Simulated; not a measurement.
## TiAu: the effect of functional

The system is TiAu.

```
CELL_PARAMETERS angstrom
2.94611 0.00000 0.00000
-1.47306 2.55141 0.00000
0.00000 0.00000 4.49247
ATOMIC_POSITIONS crystal
Au 0.33333 0.66667 0.50000
Ti 0.00000 0.00000 0.00000
```

Measurements of this composition are mostly on another form, of space group No. 51.

The cell isn't the ideal one: volume scaled by 0.96.

Alike in all runs:

* Program: an electronic-structure code
* Task: single point
* Potentials or basis: all-electron LAPW, scalar-relativistic
* Cutoff: 245 eV (chosen from the basis error)
* Basis error allowed: 0.001 eV/atom
* k mesh: 10 × 10 × 6
* Occupations: fermi-dirac, width 0.05 eV
* Spin: no spin polarisation

| functional | pressure (GPa) |
| --- | --- |
| LDA | -6.5 |
| PBEsol | -2.1 |
| r2SCAN | ? |

Task: What does the run with functional r2SCAN give?

Result: Pressure 2.0 GPa.

Timing: 3 timed runs behind this (inputs of 2 atoms) needed 33 to 42 s of wall time each, on one thread of Arm Neoverse V2. The hosts were shared with other jobs. The program was a development build.
